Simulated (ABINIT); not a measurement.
Input of an ABINIT 10.8.3 (patched build) run:

The input run.abi:

```
# Pseudopotentials
pp_dirpath "./"
pseudos "Pb.upf, Hf.upf, O.upf"

# Structure
acell 4.155481 4.155481 4.155481 Angstrom
rprim
     1.0000000000     0.0000000000     0.0000000000
     0.0000000000     1.0000000000     0.0000000000
     0.0000000000     0.0000000000     1.0000000000
ntypat 3
znucl 82 72 8
natom 5
typat 1 2 3 3 3
xred
     0.0000000000     0.0000000000     0.0000000000
     0.5000000000     0.5000000000     0.5000000000
     0.5000000000     0.5000000000     0.0000000000
     0.5000000000     0.0000000000     0.5000000000
     0.0000000000     0.5000000000     0.5000000000

# Plane-wave basis
ecut 1142.878222 eV

# k points
kptopt 1
ngkpt 7 7 7
nshiftk 1
shiftk 0.0 0.0 0.0

# Exchange and correlation
ixc -116133

# Bands and occupations
nband 27
occopt 3
tsmear 0.00183747

# SCF cycle
nstep 100
tolvrs 1.0e-10

# Output
iomode 3
prtwf 0
prtden 0
prteig 0
prtebands 0
enunit 2
```

Potentials or basis: PseudoDojo NC SR PBEsol v0.4.1 standard.

The run is started by

```console
$ abinit run.abi > log 2>&1
```

Question: Predict the pressure.

Answer: -5.9 GPa.

Question: Predict the band gap on the k mesh.

Answer: 2.62 eV, indirect (least direct gap 2.75 eV).

Caveat: spin-orbit coupling is left out, which as a rule narrows the gap of such compounds by several tenths of an eV; an odd mesh through Γ misses points on the zone boundary, where band edges often lie.

Run time: the PBEsol single point behind this (5 atoms in its input) took 99 s on one thread of Intel Xeon 6975P-C (Granite Rapids). The host was shared, so the time is rough.
